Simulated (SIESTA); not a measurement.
Wanted: an ASE script for a SIESTA 5.4.2 run.

```yaml
Task: single point
Functional: PBE
Dispersion: D4
Potentials_or_basis: PseudoDojo 0.4 standard (PBE files)
Basis: DZP (energy shift 0.003 Ry; two zetas on semicore shells)
Grid_cutoff: 800 Ry
Energy_shift: 0.003 Ry
k_mesh: 9 × 9 × 9
Occupations: fermi-dirac, width 0.05 eV
Spin: no spin polarisation
Dispersion_by: outside library
```

The structure of BeSe lies in BeSe.xyz:

```xyz
2
Lattice="0.0000000000 2.5350000000 2.5350000000 2.5350000000 0.0000000000 2.5350000000 2.5350000000 2.5350000000 0.0000000000" Properties=species:S:1:pos:R:3 pbc="T T T"
Se     3.8025000000      3.8025000000      3.8025000000
Be     0.0000000000      0.0000000000      0.0000000000
```

One way to write it, as run:

run.py

```python
from ase.io import read
from ase.calculators.siesta import Siesta
from ase.units import Ry, GPa
from ase.calculators.mixing import SumCalculator
from dftd4.ase import DFTD4

atoms = read("BeSe.xyz")

fdf = {
    'SCFMustConverge': False,
    'OccupationFunction': 'FD',
    'ElectronicTemperature': '0.05 eV',
    'MaxSCFIterations': '120',
    'SCF.Mixer.Method': 'Pulay',
    'SCF.Mixer.Weight': '0.25',
    'SCF.Mixer.History': '8',
    'SCF.DM.Tolerance': '5.0e-05',
    'SCF.H.Tolerance': '1.0e-03 eV',
    'WriteForces': 'true',
    'Charge.Mulliken': 'end',
    'PAO.PolarizationScheme': ['Be.2 non-perturbative'],
    'PAO.Basis': ['Se.1 4', 'n=4 0 2', '  5.139 0.000', 'n=4 1 2', '  6.735 0.000', 'n=3 2 2', '  2.657 0.000', 'n=4 2 1', '  6.735', 'Be.2 3', 'n=1 0 2', '  2.105 0.000', 'n=2 0 2', '  8.861 0.000', 'n=2 1 1', '  8.861'],
}
calc = Siesta(
    label="BeSe",
    command="siesta < PREFIX.fdf > PREFIX.out",
    pseudo_path="pseudos",
    pseudo_qualifier="",
    xc=('GGA', 'PBE'),
    basis_set="DZP",
    mesh_cutoff=800 * Ry,
    energy_shift=0.003 * Ry,
    kpts=[9, 9, 9],
    spin="non-polarized",
    fdf_arguments=fdf,
)
disp = DFTD4(method="PBE")
atoms.calc = SumCalculator([calc, disp])

print(f"energy = {atoms.get_potential_energy():.6f} eV")
free = (calc.get_potential_energy(atoms, force_consistent=True) + disp.get_potential_energy(atoms))
print(f"free energy = {free:.6f} eV")
print("forces (eV/A):")
print(atoms.get_forces(apply_constraint=False).round(6))
print("stress (GPa, Voigt order, tension positive):", (atoms.get_stress() / GPa).round(4))
```

Potentials or basis: PseudoDojo 0.4 standard (PBE files), DZP (energy shift 0.003 Ry; two zetas on semicore shells).

The run is started by

```bash
$ python run.py
```

It gave:

```json
{"Pressure": "1.8 GPa", "Band gap on the k mesh": "2.85 eV, indirect (least direct gap 5.12 eV)", "Dispersion energy per atom": "-0.288 eV"}
```

Caveat: short orbitals over semicore shells can move pressures by several GPa; an odd mesh through Γ misses points on the zone boundary, where band edges often lie; the basis of atomic orbitals isn't converged, which shifts pressures, moduli and gaps.

It took 34 s on 1 thread of Arm Neoverse V1 (shared host), peak memory 0.24 GiB.
